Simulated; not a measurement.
# GdTaO4 (P2/c): which electronic and magnetic state is lowest, part 2 of 2

Aim: start GdTaO4 (P2/c) from several magnetic orders or shell fillings at one geometry and see which ends lowest.

DFT PBE, scalar-relativistic, plane waves, PAW. The steps go on from the part before.

**4. Small parallel starting moments**

The input, input.yaml:

```yaml
crystal:
  lattice:
    - [5.16182484, 0.0, 0.6059559575]
    - [0.0, 5.5849388861, 0.0]
    - [0.0005070662, 0.0, 5.3858390038]
  atoms:
    - { symbol: Gd, position: [0.5, 0.2324985735, 0.25], spin: 0.5 }
    - { symbol: Gd, position: [0.5, 0.7675014265, 0.75], spin: 0.5 }
    - { symbol: Ta, position: [0.0, 0.6892751267, 0.25] }
    - { symbol: Ta, position: [0.0, 0.3107248733, 0.75] }
    - { symbol: O, position: [0.2276536668, 0.5656474638, 0.4962207806] }
    - { symbol: O, position: [0.7723463332, 0.5656474638, 0.0037792194] }
    - { symbol: O, position: [0.7723463332, 0.4343525362, 0.5037792194] }
    - { symbol: O, position: [0.2276536668, 0.4343525362, 0.9962207806] }
    - { symbol: O, position: [0.2478801397, 0.9088604948, 0.1048562489] }
    - { symbol: O, position: [0.7521198603, 0.9088604948, 0.3951437511] }
    - { symbol: O, position: [0.7521198603, 0.0911395052, 0.8951437511] }
    - { symbol: O, position: [0.2478801397, 0.0911395052, 0.6048562489] }
basis:
  ecutwfc: 420
  ecutrho_ratio: 4
kpoints:
  mp_grid: { grid: [6, 6, 6] }
hamiltonian:
  xc: pbe
scf:
  occupations: { method: gaussian, width: 0.05 }
output:
  forces: true
  stress: true
  eigenvalues: true
  populations: true
magnetization:
  spin_polarized: true
```

On the command line:

```
$ dft run input.yaml --threads 4 --pin off --max-ram 8192MiB --backend cpu --events-out ev --progress --plain --runs-dir out
```

The log of the run:

```text
Warning: where an SCF of this run starts from atoms to list the orders of its open shells, Gd (sites 0, 1, from 0) starts with 6.64 μB on its 4f shell, in the place of the 0.50 μB that the deck gives it: an open f shell starts with all that it can hold by Hund's first rule. To start from spheres of the given moment, type scf.initial_density.shell_occupations: []
Warning: RAYON_NUM_THREADS=4 ignored (pool sized by the plan → 4); use --threads N
Gd: projections on atomic orbitals take those of the free atom [Kr 4d10] 4f7 5s2 5p6 5d1 6s2, of charge +0.00 (hamiltonian.pseudopotentials.projection_atoms); the dataset's partial waves leave at most 2.5e-4 of an orbital's norm unspanned inside its sphere
Engine: dft, aarch64-unknown-linux-gnu
Pseudopotentials: kind: paw
Pseudopotential: Gd, paw, valence charge 18, recommended cutoff 420 eV (normal), Gd.paw
Pseudopotential: Ta, paw, valence charge 13, recommended cutoff 420 eV (normal), Ta.paw
Pseudopotential: O, paw, valence charge 6, recommended cutoff 420 eV (normal), O.paw
Functional definition: PBE
  parameter kappa = 0.804
  parameter beta = 0.06672455060314922
  exchange = pbe_x(kappa = kappa, mu = beta*pi^2/3)
  correlation = pbe_c(beta = beta)
Crystal: 12 atoms, lattice volume = 155.264 Å³
Basis set: ecut = 420 eV, 3019 PW (Γ), exchange–correlation on 72×80×72 points (8 copies of the dense FFT grid, shifted against one another)
Bands: 68, of which v1, the nominal top of the filled ones, is band 55 counted from 1 (54 counted from 0)
Symmetry: 4 space group operations
Space group: P2/c (ITA 13), of the structure as read, at distance tolerance 5.4e-5 Å
Magnetic group: BNS 13.65 (UNI 72), of the structure as read, at distance tolerance 5.4e-5 Å
k-points: 80 of 216
Non-local potential: Gd, projectors of the file, l = 0: 3, l = 1: 2, l = 2: 2, l = 3: 3
Non-local potential: Ta, projectors of the file, l = 0: 3, l = 1: 2, l = 2: 2, l = 3: 1
Non-local potential: O, projectors of the file, l = 0: 2, l = 1: 2, l = 2: 1
PAW form: soft (Blöchl's): semilocal exchange-correlation on the pseudo side does not see the compensation charge
PAW one-centre angular grid: Gd, 590 points (default); XC on 64 Gauss nodes
PAW one-centre angular grid: Ta, 590 points (default); XC on 64 Gauss nodes
PAW one-centre angular grid: O, 110 points (default); XC on 64 Gauss nodes
Initial density: superposition of atomic densities (chi_scale 0.1, normalization cell, long waves kept (reshape's long-wave potential 0.02 eV rms))
Starting moments: Σ|m| = 1 μB on 2 of 12 sites
Initial wavefunctions: pseudopotential atomic-orbital guess
Functional: x = pbe(κ = 0.804, μ = 0.2195149727645171), c = pbe(β = 0.06672455060314922)
SCF iter   1: F=—  HF=-43090.226539 eV  |F-HF|=—  |Δ(HF+E_count)|=         —  Δρ=4.69e-2 (↑4.69e-2 ↓3.07e-2)  dr2=1.40e1  dr2_m=3.96e-1  M=14.000 μB ∫|m|=14.000 μB  β_m=0.30  ethr=3.10e-3  ⟨swp⟩=6.1  Hψ=43334  notcnv=0  defer=20
Mixer restart at iter 1: flushing history
preconditioner: auto → Resta (q_TF=auto, 2.576 Å⁻¹)  ε∞=8.2  [insulator: Δε(μ)=0.810 eV  Ē_g=10.506 eV  σ=0.050 eV  W_gap=1.00  n_scr=42 (ndim 8)  ℏωp=28.3 eV  f_vac=0.000  D(μ)=0.00/eV (n_scr^D=0)  ε∞_Penn≈8.2]
spin=Collinear: Resta preconditioning applied to the charge; magnetization (m = ρ↑ − ρ↓) channel mixes plain (no charge-response kernel on spin).
SCF iter   2: F=—  HF=-43088.138857 eV  |F-HF|=—  |Δ(HF+E_count)|=    2.09e0  Δρ=3.04e-2 (↑3.04e-2 ↓2.33e-2)  dr2=5.76e0  dr2_m=2.39e-1  M=14.000 μB ∫|m|=14.000 μB  β_m=0.50  ethr=3.10e-3  ⟨swp⟩=3.1  Hψ=23249  notcnv=0  defer=614
SCF iter   3: F=—  HF=-43087.064271 eV  |F-HF|=—  |Δ(HF+E_count)|=    1.07e0  Δρ=1.15e-2 (↑1.15e-2 ↓1.09e-2)  dr2=6.60e-1  dr2_m=5.72e-2  M=14.000 μB ∫|m|=14.001 μB  β_m=0.55  ethr=3.10e-3  ⟨swp⟩=3.1  Hψ=19169  notcnv=0  defer=607
SCF iter   4: F=—  HF=-43087.207208 eV  |F-HF|=—  |Δ(HF+E_count)|=   1.43e-1  Δρ=7.06e-3 (↑3.01e-3 ↓7.06e-3)  dr2=1.41e-1  dr2_m=1.16e-2  M=14.000 μB ∫|m|=14.004 μB  β_m=0.78  ethr=6.00e-4  ⟨swp⟩=3.2  Hψ=23592  notcnv=0  defer=560
SCF iter   5: F=—  HF=-43087.380337 eV  |F-HF|=—  |Δ(HF+E_count)|=   1.73e-1  Δρ=3.72e-3 (↑3.72e-3 ↓3.60e-3)  dr2=6.26e-2  dr2_m=1.98e-3  M=14.000 μB ∫|m|=14.007 μB  β_m=0.81  ethr=1.28e-4  ⟨swp⟩=2.5  Hψ=21326  notcnv=0  defer=550
SCF iter   6: F=—  HF=-43087.381884 eV  |F-HF|=—  |Δ(HF+E_count)|=   1.55e-3  Δρ=7.97e-4 (↑6.87e-4 ↓7.97e-4)  dr2=3.54e-3  dr2_m=4.25e-5  M=14.000 μB ∫|m|=14.017 μB  β_m=0.88  ethr=5.69e-5  ⟨swp⟩=2.1  Hψ=18926  notcnv=0  defer=546
SCF iter   7: F=—  HF=-43087.384248 eV  |F-HF|=—  |Δ(HF+E_count)|=   2.36e-3  Δρ=5.68e-4 (↑5.62e-4 ↓5.68e-4)  dr2=1.86e-3  dr2_m=3.50e-6  M=14.000 μB ∫|m|=14.016 μB  β_m=0.84  ethr=3.22e-6  ⟨swp⟩=2.0  Hψ=20546  notcnv=0  defer=546
SCF iter   8: F=—  HF=-43087.384433 eV  |F-HF|=—  |Δ(HF+E_count)|=   1.85e-4  Δρ=2.11e-4 (↑2.10e-4 ↓2.11e-4)  dr2=2.96e-4  dr2_m=2.06e-6  M=14.000 μB ∫|m|=14.015 μB  β_m=0.92  ethr=1.69e-6  ⟨swp⟩=2.0  Hψ=17116  notcnv=0  defer=546
SCF iter   9: F=—  HF=-43087.384607 eV  |F-HF|=—  |Δ(HF+E_count)|=   1.73e-4  Δρ=5.37e-5 (↑5.13e-5 ↓5.37e-5)  dr2=3.32e-5  dr2_m=3.44e-8  M=14.000 μB ∫|m|=14.015 μB  β_m=0.96  ethr=2.69e-7  ⟨swp⟩=2.0  Hψ=16738  notcnv=0  defer=546
SCF iter  10: F=—  HF=-43087.384650 eV  |F-HF|=—  |Δ(HF+E_count)|=   4.33e-5  Δρ=1.62e-5 (↑1.62e-5 ↓1.62e-5)  dr2=2.14e-6  dr2_m=1.20e-7  M=14.000 μB ∫|m|=14.016 μB  β_m=0.98  ethr=3.01e-8  ⟨swp⟩=2.0  Hψ=16934  notcnv=0  defer=546
SCF iter  11: F=—  HF=-43087.384654 eV  |F-HF|=—  |Δ(HF+E_count)|=   3.50e-6  Δρ=5.46e-6 (↑5.46e-6 ↓3.42e-6)  dr2=1.09e-7  dr2_m=1.31e-8  M=14.000 μB ∫|m|=14.015 μB  β_m=0.96  ethr=1.94e-9  ⟨swp⟩=2.0  Hψ=18121  notcnv=0  defer=546
SCF iter  12: F=-43087.384654 eV  HF=-43087.384654 eV  |F-HF|=5.54e-9  |Δ(HF+E_count)|=   5.84e-8  Δρ=2.31e-6 (↑1.44e-6 ↓2.31e-6)  dr2=2.71e-8  dr2_m=1.10e-9  M=14.000 μB ∫|m|=14.015 μB  ethr=9.09e-11  ⟨swp⟩=12.4  Hψ=54076  notcnv=0
SCF 1 converged in 12 iterations: F = -43087.384654 eV  dr2 = 2.71e-8
SCF converged after 12 iterations
Magnetization: 14.0000 μB (62.0000 up, 48.0000 down)
Absolute magnetization: 14.0163 μB (∫|ρ↑−ρ↓|, with the PAW one-centre terms)
Spin contamination: 0.0132 ħ² per cell (⟨S²⟩ above its minimum at these occupations)
Per-site moments (μB) at R_I (Å): [(6.815124149655379, 0.9593184075743341), (6.815124149655378, 0.9593184075743338), (0.0022073414012884914, 0.7760884537313278), (0.002207341401288238, 0.7760884537313277), (0.0027208044111143577, 0.8251393336556988), (0.0027208044111145272, 0.8251393336556988), (0.002720804411114668, 0.8251393336556988), (0.0027208044111152047, 0.825139333655699), (0.002750753613357087, 0.7760884537313278), (0.0027507536133574346, 0.776088453731328), (0.0027507536133568947, 0.7760884537313277), (0.0027507536133571757, 0.7760884537313277)]
Free energy (F): -43087.384654 eV
Harris-Foulkes:  -43087.384654 eV  (|F-HF|=5.54e-9)
Internal energy: -43087.384654 eV  (E = F + TS)
E sigma→0 (E₀):  -43087.384654 eV
Fermi energy:    11.797111 eV
--- Per-component energies (eV) ---
  E_band       = -336.322868
  E_kinetic    = 2935.517160
  E_local      = -8015.066726  (includes V_loc(G=0)·N_el)
  E_nonlocal   = 989.740953
  E_hartree    = 3071.173322
  E_xc         = -1496.053092
  E_vxc        = -1669.865038  (∫ρ·V_xc dr)
  E_paw        = -30956.734075  (= ΣΔE_a)
  E_vpaw       = -719.021393  (= ΣTr[D̂ρ^β])
  E_aug_tail   = 0.019864  (compensation charges beyond the density's cutoff)
  E_ewald      = -9615.982060
  E_smearing   = -0.000000  (= −TS)
  E_closure    = -0.000000  (closes the sum)
  Σ components = -43087.384654   (vs F -43087.384654, Δ=0.00e0)
--- Forces (eV/Å), atoms counted from 1 ---
  atom   1  Gd     0.00000000     0.00095149     0.00000000
  atom   2  Gd    -0.00000000    -0.00095149    -0.00000000
  atom   3  Ta    -0.00000000    -0.00312084    -0.00000000
  atom   4  Ta     0.00000000     0.00312084     0.00000000
  atom   5  O     -0.00045516    -0.00032141    -0.00000751
  atom   6  O      0.00045516    -0.00032141     0.00000751
  atom   7  O      0.00045516     0.00032141     0.00000751
  atom   8  O     -0.00045516     0.00032141    -0.00000751
  atom   9  O      0.00069475     0.00091525    -0.00055109
  atom  10  O     -0.00069475     0.00091525     0.00055109
  atom  11  O     -0.00069475    -0.00091525     0.00055109
  atom  12  O      0.00069475    -0.00091525    -0.00055109
  max |Σ_I F_I| component: 2.17e-19 eV/Å
--- Stress (GPa, compression-positive) ---
        0.005054       0.000000       0.008108
        0.000000      -0.007303       0.000000
        0.008108       0.000000      -0.001126
  P = ⅓ Tr σ = -0.0011 GPa (-0.011 kbar)
--- Band table (eV; the first three rows and the last of 160) ---
  k-point 0 ↑: bands = ["-56.9628", "-56.9572", "-32.1763", "-32.1530", "-23.6575", "-23.6233", "-23.5742", "-23.5379", "-23.5090", "-23.4914", "-10.1133", "-10.0714", "-10.0447", "-9.6911", "-9.6127", "-9.5437", "-7.3126", "-6.2642", "-6.1554", "-6.0069", "-5.6977", "-5.4393", "-5.1971", "-5.1354", "5.3128", "5.4820", "5.7361", "5.8703", "6.0290", "6.1290", "7.2154", "7.3024", "7.3475", "7.5121", "7.6545", "7.8320", "7.8637", "8.0286", "8.0991", "8.1250", "8.1295", "8.1872", "8.2608", "8.2665", "8.2819", "8.3125", "8.3654", "8.4977", "8.5281", "8.5431", "8.6694", "8.6889", "8.8183", "8.8354", "8.8629", "9.1796", "9.5279", "9.6957", "9.8029", "10.0216", "10.1114", "10.1335", "14.5856", "14.6029", "14.8566", "15.1081", "15.2892", "15.5848"]
  k-point 1 ↑: bands = ["-56.9625", "-56.9576", "-32.1747", "-32.1545", "-23.6555", "-23.6260", "-23.5712", "-23.5396", "-23.5083", "-23.4927", "-10.1005", "-10.0646", "-10.0056", "-9.7273", "-9.6698", "-9.5732", "-7.1760", "-6.2085", "-6.1976", "-6.0340", "-5.6372", "-5.4192", "-5.2873", "-5.1932", "5.4230", "5.5801", "5.6276", "5.9226", "6.1403", "6.4042", "6.9960", "7.1168", "7.1546", "7.4872", "7.5676", "7.6937", "7.9929", "8.0435", "8.1366", "8.1376", "8.1596", "8.1961", "8.2701", "8.3010", "8.3401", "8.3499", "8.3639", "8.4483", "8.5032", "8.6116", "8.6721", "8.7551", "8.7672", "8.8583", "8.9324", "9.0728", "9.4663", "9.7184", "9.7357", "9.9723", "10.0687", "10.0879", "14.6144", "14.6790", "14.8521", "15.1149", "15.2356", "15.6573"]
  k-point 2 ↑: bands = ["-56.9615", "-56.9586", "-32.1705", "-32.1588", "-23.6497", "-23.6329", "-23.5634", "-23.5450", "-23.5056", "-23.4962", "-10.0602", "-10.0307", "-9.9167", "-9.8091", "-9.7857", "-9.6588", "-6.8407", "-6.3007", "-6.0786", "-6.0678", "-5.6144", "-5.4229", "-5.4051", "-5.3196", "5.5779", "5.7014", "5.9124", "6.0760", "6.3928", "6.4033", "6.6027", "6.9598", "6.9857", "7.4072", "7.5519", "7.7116", "7.7399", "7.8900", "8.0561", "8.0686", "8.2367", "8.2890", "8.2920", "8.3321", "8.3691", "8.3694", "8.3925", "8.4246", "8.5282", "8.6298", "8.6404", "8.7625", "8.8473", "8.9119", "8.9742", "9.2404", "9.3716", "9.5399", "9.6492", "9.9042", "9.9672", "10.0126", "14.6464", "14.7843", "14.8933", "15.1259", "15.4244", "15.6759"]
  k-point 79 ↓: bands = ["-56.9576", "-56.9576", "-29.1188", "-29.1188", "-23.6436", "-23.6436", "-23.5493", "-23.5493", "-23.4945", "-23.4945", "-8.4641", "-8.4641", "-8.0472", "-8.0472", "-7.4048", "-7.4048", "-6.6199", "-6.6199", "-6.2571", "-6.2571", "-5.1555", "-5.1555", "-4.6020", "-4.6020", "6.0924", "6.0924", "6.4039", "6.4039", "6.7092", "6.7092", "6.7680", "6.7680", "7.2053", "7.2053", "7.8615", "7.8615", "8.1787", "8.1787", "8.3876", "8.3876", "8.9228", "8.9228", "9.1428", "9.1428", "9.5223", "9.5223", "9.6976", "9.6976", "13.5087", "13.5087", "13.5794", "13.5794", "13.6036", "13.6036", "13.6496", "13.6496", "13.6953", "13.6953", "13.7377", "13.7377", "13.7861", "13.7861", "14.5414", "14.5414", "14.9680", "14.9680", "15.9725", "15.9725"]
--- Löwdin populations: 12 sites ---
  site symbol       q [e]    m [muB]
     0     Gd     16.9397     6.9548
     1     Gd     16.9397     6.9548
     2     Ta     11.2843     0.0052
     3     Ta     11.2843     0.0052
     4      O      6.6893     0.0082
     5      O      6.6893     0.0082
     6      O      6.6893     0.0082
     7      O      6.6893     0.0082
     8      O      6.6096     0.0102
     9      O      6.6096     0.0102
    10      O      6.6096     0.0102
    11      O      6.6096     0.0102
  spilling = 0.003238 (of n_electrons = 110.000000)
```

Run time: 45 s. Hardware: 4 threads of Arm Neoverse V2, shared host; peak memory 1.4 GiB.

This gives: volume 12.939 Å³/atom, pressure 0.00 GPa, gap on the mesh 3.33 eV, moments in the atoms' spheres Gd 6.82 μB.

The typed moments are small, but the first cycle already holds 14.0 μB per cell: the program filled the open shells as in the free atom, so this is no test of a weak start.

**5. The magnetic starts side by side**

Energies have the smearing extrapolated to zero.

| start | from the base state (meV/atom) | gap (eV) | pressure (GPa) | moments in spheres (μB) |
| --- | --- | --- | --- | --- |
| ferromagnetic | 0.0 | 3.33 | 0.00 | Gd 6.82 |
| no spin polarisation | 1370.2 | metal | -0.93 | none |
| antiferromagnetic in the cell, signs +- | -0.3 | 3.44 | -0.02 | Gd 6.81, -6.81 |
| small parallel starting moments | 0.0 | 3.33 | 0.00 | Gd 6.82 |

**6. Outcome**

This closing draws on all 2 parts.

```
             quantity                                    value
lowest magnetic start  antiferromagnetic in the cell, signs +-
   next in this table                      0.3 meV/atom higher
```

What this shows: The lowest state comes from the start «antiferromagnetic in the cell, signs +-»; the next lies 0.3 meV/atom higher. At this cell, forbidding spin polarisation costs 1371 meV/atom. Only a few orders and starts were tried, so a lower state isn't excluded. No U or exact exchange acts on the open f shell of Gd, so the gap holds for this level alone and is likely too small. Spin–orbit coupling is left out, though the cell holds Ta; in elements this heavy it can shift levels and gaps by tenths of an eV.
